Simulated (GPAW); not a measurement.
Runs of GPAW 26.7.0 on FeO (Wuestite). The structure is cubic, space group Fm-3m (No. 225). Conventional cell: a = 4.311 Å, b = 4.311 Å, c = 4.311 Å, α = 90.00°, β = 90.00°, γ = 90.00°. Fe (site symmetry m-3m) is surrounded by 6 O at 2.16 Å. O (site symmetry m-3m) is surrounded by 6 Fe at 2.16 Å. 

| level | potentials or basis | gap on the mesh (eV) | pressure (GPa) | moment (μB) | relaxed volume (Å³/atom) |
| --- | --- | --- | --- | --- | --- |
| PBE | GPAW PAW data sets (gpaw-data 1.2.1), pw | none | 0.0 | 4.00 | 10.06 |
| PBEsol | PAW data sets generated in the run's folder for this functional, pw | none | 0.2 | 4.00 | (b) |
| PBE+D3(BJ) | GPAW PAW data sets (gpaw-data 1.2.1), pw | none | 0.0 | 4.00 | (a) |
| LDA | the program's PAW data sets (release 1.2.1) made for this functional, pw | none | 0.1 | 3.84 | 9.16 |
| RPBE | the program's PAW data sets (release 1.2.1) made for this functional, pw | none | 0.2 | 4.00 | 10.37 |
| PBE+D4 | GPAW PAW data sets (gpaw-data 1.2.1), pw | none | 0.3 | 4.00 | 9.85 |

Alike in all rows: task relaxation of cell and atoms; spin collinear, ferromagnetic start; cell relaxed; k mesh 8 × 8 × 8; cutoff (eV) 800; smearing fermi-dirac 0.05 eV.

Estimate the missing entries.

(a) 9.89; (b) 9.65.

Caveats: each step starts from the last one's moments, so a moment once lost doesn't come back; the real-space grid changes only in steps as the cell moves; a cell with one magnetic atom can't hold antiferromagnetic order, which such compounds often take; semilocal functionals often make such compounds metallic where correlation or magnetic order opens a gap, which also shifts bond lengths; pairwise dispersion overbinds metals, which lowers pressure and volume (some runs).

A gap of «none» marks a metal or a gap under the smearing width.

Wall times with 2 atoms in the input: PBE cell relaxation, 47 s; PBE+D3(BJ) cell relaxation, 48 s; PBEsol cell relaxation, 57 s; RPBE cell relaxation, 61 s; LDA cell relaxation, 66 s; PBE+D4 cell relaxation, 6 min. They ran on one thread of Arm Neoverse V1. This isn't a like-for-like benchmark. The hosts were shared with other jobs.
